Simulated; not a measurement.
A sublattice moved along a line in MgSc

Theory: DFT LDA, scalar-relativistic, plane waves, PAW. The runs took a 420 eV cutoff, a Γ-centred 14×14×14 mesh and Gaussian smearing (0.15 eV). No spin polarisation. Energies are free energies at this smearing, counted from the undisturbed cell; pressure is positive in compression.

Zero of the scan (as given, not relaxed at this level; it stands at -3.5 GPa, and it needn't be the usual structure):

```
Mg Sc
1.0
     3.59645    0.00000    0.00000
     0.00000    3.59645    0.00000
     0.00000    0.00000    3.59645
Mg Sc
1 1
Direct
  0.00000 0.00000 0.00000
  0.50000 0.50000 0.50000
```

Every Sc atom is moved by x along the Cartesian unit vector (0.577, 0.577, 0.577); the cell and all other atoms stay fixed. The cell is metallic on the mesh throughout.

```tsv
x (Å)	ΔE (meV/cell)
-0.2000	71.3
-0.1000	17.6
0.0000	0.0
0.0500	4.4
0.1250	27.6
0.1500	39.8
0.1750	54.4
```

Task: Predict the force along x on the moved atoms (eV/Å) at each point.

Result:
| x (Å) | force along x on the moved atoms (eV/Å) |
| --- | --- |
| -0.2000 | 0.73 |
| -0.1000 | 0.35 |
| 0.0000 | 0.00 |
| 0.0500 | -0.18 |
| 0.1250 | -0.44 |
| 0.1500 | -0.54 |
| 0.1750 | -0.63 |

Run times: 7 of the runs behind this (LDA single point; inputs of 2 atoms) took 4.8 to 18 s of wall time each (median 18 s), on one thread (processor not recorded). The program was a development build.
